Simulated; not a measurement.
A plane-wave DFT run (scalar-relativistic PAW potentials unless the input names others): input and command.

```yaml
crystal:
  lattice:
    - [3.9466914936, 0.0, 0.0]
    - [0.0, 3.9466914936, 0.0]
    - [0.0, 0.0, 3.9466914936]
  atoms:
    - { symbol: Sr, position: [0.0, 0.0, 0.0] }
    - { symbol: Fe, position: [0.5, 0.5, 0.5], spin: 4.0 }
    - { symbol: O, position: [0.0, 0.5, 0.5] }
    - { symbol: O, position: [0.5, 0.0, 0.5] }
    - { symbol: O, position: [0.5, 0.5, 0.0] }
basis:
  ecutwfc: 420
kpoints:
  mp_grid: { grid: [10, 10, 10] }
hamiltonian:
  xc: pbe
  hubbard: { sites: [{ species: Fe, l: d, u_eff: 5.3 }] }
scf:
  occupations: { method: gaussian, width: 0.1 }
  max_iter: 60
output:
  forces: true
  eigenvalues: true
  stress: true
magnetization:
  spin_polarized: true
total_charge: 0.5
```

```bash
dft run input.yaml --threads 1 --pin off --max-ram 2560MiB --backend cpu --events-out ev --progress --plain --runs-dir out
```

Abridged log:
```
Basis set: ecut = 420 eV, 1213 PW (Γ), exchange–correlation on 54×54×54 points (8 copies of the dense FFT grid, shifted against one another)
Bands: 29, of which v1, the nominal top of the filled ones, is band 22 counted from 1 (21 counted from 0)
Symmetry: 48 space group operations
k-points: 56 of 1000
SCF iter   1: F=—  HF=-9731.679215 eV  |F-HF|=—  |Δ(HF+E_count)|=         —  Δρ=8.68e-2 (↑6.22e-2 ↓8.68e-2) dr2=1.16e1  dr2_m=2.05e-1  M=3.932 μB ∫|m|=3.979 μB  β_m=0.30  ethr=3.10e-3  ⟨swp⟩=7.0  Hψ=15590  notcnv=0
spin=Collinear: Kerker preconditioning applied to the charge; magnetization (m = ρ↑ − ρ↓) channel mixes plain (no charge-response kernel on spin).
SCF iter   2: F=—  HF=-9730.846697 eV  |F-HF|=—  |Δ(HF+E_count)|=   8.33e-1  Δρ=5.09e-2 (↑3.04e-2 ↓5.09e-2) dr2=2.65e0  dr2_m=3.89e-1  M=3.924 μB ∫|m|=4.427 μB  β_m=1.00  ethr=3.10e-3  ⟨swp⟩=2.9  Hψ=7556  notcnv=0  defer=203
SCF iter   3: F=—  HF=-9730.787592 eV  |F-HF|=—  |Δ(HF+E_count)|=   5.91e-2  Δρ=2.21e-2 (↑1.98e-2 ↓2.21e-2) dr2=1.28e0  dr2_m=7.19e-3  M=3.923 μB ∫|m|=4.501 μB  β_m=1.00  ethr=3.10e-3  ⟨swp⟩=2.4  Hψ=5438  notcnv=0  defer=215
SCF iter   4: F=—  HF=-9731.026706 eV  |F-HF|=—  |Δ(HF+E_count)|=   2.39e-1  Δρ=4.41e-2 (↑2.73e-2 ↓4.41e-2) dr2=2.21e0  dr2_m=9.55e-2  M=4.149 μB ∫|m|=4.363 μB  β_m=0.30  ethr=2.95e-3  ⟨swp⟩=3.0  Hψ=7395  notcnv=0  defer=250
SCF iter   5: F=—  HF=-9730.778229 eV  |F-HF|=—  |Δ(HF+E_count)|=   2.48e-1  Δρ=9.11e-3 (↑6.10e-3 ↓9.11e-3) dr2=1.31e-1  dr2_m=5.59e-3  M=4.076 μB ∫|m|=4.505 μB  β_m=1.00  ethr=2.95e-3  ⟨swp⟩=2.6  Hψ=6057  notcnv=0  defer=247
SCF iter   6: F=—  HF=-9730.821342 eV  |F-HF|=—  |Δ(HF+E_count)|=   4.31e-2  Δρ=6.69e-3 (↑6.69e-3 ↓6.09e-3) dr2=9.02e-2  dr2_m=3.38e-4  M=4.106 μB ∫|m|=4.524 μB  β_m=1.00  ethr=3.01e-4  ⟨swp⟩=2.1  Hψ=5426  notcnv=0  defer=248
SCF iter   7: F=—  HF=-9730.830818 eV  |F-HF|=—  |Δ(HF+E_count)|=   9.48e-3  Δρ=2.88e-3 (↑2.55e-3 ↓2.88e-3) dr2=3.10e-3  dr2_m=2.96e-3  M=4.172 μB ∫|m|=4.522 μB  β_m=0.30  ethr=2.07e-4  ⟨swp⟩=2.0  Hψ=4066  notcnv=0  defer=249
Mixer restart at iter 7: flushing history
spin-set hold released at iteration 7 (site moments contracting): the magnetisation degrees of freedom join the quasi-Newton model from the next iteration; the mixer history was flushed
SCF iter   8: F=—  HF=-9730.843355 eV  |F-HF|=—  |Δ(HF+E_count)|=   1.25e-2  Δρ=2.45e-3 (↑2.45e-3 ↓2.25e-3) dr2=1.50e-3  dr2_m=2.47e-3  M=4.194 μB ∫|m|=4.533 μB  β_m=0.65  ethr=7.12e-6  ⟨swp⟩=2.0  Hψ=3847  notcnv=0  defer=252
   ...
SCF iter  11: F=—  HF=-9730.861622 eV  |F-HF|=—  |Δ(HF+E_count)|=   7.44e-4  Δρ=1.46e-3 (↑1.46e-3 ↓1.19e-3) dr2=1.48e-4  dr2_m=9.38e-4  M=4.407 μB ∫|m|=4.659 μB  β_m=0.96  ethr=6.71e-7  ⟨swp⟩=2.0  Hψ=5441  notcnv=0  defer=252
SCF iter  12: F=—  HF=-9730.862648 eV  |F-HF|=—  |Δ(HF+E_count)|=   1.03e-3  Δρ=1.93e-3 (↑1.10e-3 ↓1.93e-3) dr2=1.58e-3  dr2_m=1.01e-3  M=4.465 μB ∫|m|=4.693 μB  β_m=0.21  ethr=3.41e-7  ⟨swp⟩=2.5  Hψ=5702  notcnv=0  defer=252  recentre
SCF iter  13: F=—  HF=-9730.862529 eV  |F-HF|=—  |Δ(HF+E_count)|=   1.19e-4  Δρ=1.06e-3 (↑1.02e-3 ↓1.06e-3) dr2=5.76e-5  dr2_m=5.80e-4  M=4.463 μB ∫|m|=4.695 μB  β_m=0.57  ethr=3.41e-7  ⟨swp⟩=2.0  Hψ=5372  notcnv=0  defer=252
SCF iter  14: F=—  HF=-9730.863282 eV  |F-HF|=—  |Δ(HF+E_count)|=   7.53e-4  Δρ=5.02e-4 (↑5.02e-4 ↓1.75e-4) dr2=7.15e-5  dr2_m=5.57e-5  M=4.577 μB ∫|m|=4.770 μB  β_m=0.85  ethr=1.32e-7  ⟨swp⟩=3.3  Hψ=7207  notcnv=0  defer=252
SCF iter  15: F=—  HF=-9730.863357 eV  |F-HF|=—  |Δ(HF+E_count)|=   7.53e-5  Δρ=1.42e-4 (↑1.27e-4 ↓1.42e-4) dr2=4.40e-5  dr2_m=1.30e-6  M=4.558 μB ∫|m|=4.756 μB  β_m=0.92  ethr=1.32e-7  ⟨swp⟩=2.0  Hψ=4946  notcnv=0  defer=252
SCF iter  16: F=—  HF=-9730.863351 eV  |F-HF|=—  |Δ(HF+E_count)|=   6.37e-6  Δρ=6.35e-5 (↑4.34e-5 ↓6.35e-5) dr2=1.69e-6  dr2_m=1.35e-6  M=4.552 μB ∫|m|=4.753 μB  β_m=0.96  ethr=1.01e-7  ⟨swp⟩=1.5  Hψ=3770  notcnv=0  defer=252
SCF iter  17: F=-9730.863351 eV  HF=-9730.863351 eV  |F-HF|=2.07e-8  |Δ(HF+E_count)|=   6.66e-7  Δρ=1.51e-5 (↑1.16e-5 ↓1.51e-5) dr2=9.31e-8  dr2_m=8.05e-8  M=4.554 μB ∫|m|=4.754 μB  β_m=0.98  ethr=2.30e-10  ⟨swp⟩=10.1  Hψ=16950  notcnv=0
SCF iter  18: F=-9730.863351 eV  HF=-9730.863351 eV  |F-HF|=1.19e-8  |Δ(HF+E_count)|=   2.88e-8  Δρ=8.00e-6 (↑8.00e-6 ↓6.21e-6) dr2=1.74e-9  dr2_m=2.78e-8  M=4.555 μB ∫|m|=4.755 μB  ethr=2.14e-10  ⟨swp⟩=2.9  Hψ=12235  notcnv=0
SCF 1 converged in 18 iterations: F = -9730.863351 eV  dr2 = 1.74e-9
SCF converged after 18 iterations
Magnetization: 4.5548 μB (24.0274 up, 19.4726 down)
Absolute magnetization: 4.7737 μB (∫|ρ↑−ρ↓|, with the PAW one-centre terms)
Spin contamination: 0.2641 ħ² per cell (⟨S²⟩ above its minimum at these occupations)
Per-site moments (μB) at R_I (Å): [(0.00247988, 1.15117708), (3.65725700, 0.81400512), (0.16207743, 0.81400512), (0.16207743, 0.81400512), (0.16207743, 0.81400512)]
Free energy (F): -9730.863351 eV
Harris-Foulkes:  -9730.863351 eV  (|F-HF|=1.19e-8)
Internal energy: -9730.848952 eV  (E = F + TS)
E sigma→0 (E₀):  -9730.856152 eV
Entropy (-TS):   -0.014399 eV (-2.880 meV/atom)
Fermi energy:    8.768243 eV
--- Forces (eV/Å), atoms counted from 1 ---
  atom   1  Sr     0.00000000     0.00000000     0.00000000
  atom   2  Fe     0.00000000     0.00000000     0.00000000
  atom   3  O      0.00000000     0.00000000     0.00000000
  atom   4  O      0.00000000     0.00000000     0.00000000
  atom   5  O      0.00000000     0.00000000     0.00000000
--- Stress (GPa, compression-positive) ---
        3.419594       0.000000       0.000000
        0.000000       3.419594       0.000000
        0.000000       0.000000       3.419594
  P = ⅓ Tr σ = 3.4196 GPa (34.196 kbar)
Occupation matrices written to <dir>
```

Find the fault.

The fault is a net charge on a solid that should be neutral, 0.5 electrons a cell too few, offset by a uniform background, so that energy and pressure hang on that convention (total_charge: not typed → 0.5, the first being the value of the sound run). Setting it back cures it. The run converged all the same, with a total energy on another zero, pressure 3.42 GPa (with the neutralising background of the charged cell), largest force 0.000 eV/Å, no gap on the mesh, so convergence alone doesn't show that an input is right. A reference run on usual settings, whose relaxation ended at this geometry, converged, and the end of its own relaxation has pressure -3.03 GPa, largest force 0.000 eV/Å, no gap on the mesh (its cell was held, or driven to that pressure on purpose).

Time: 30 s on 1 thread of Arm Neoverse V1, on a shared host, peak memory 0.5 GiB.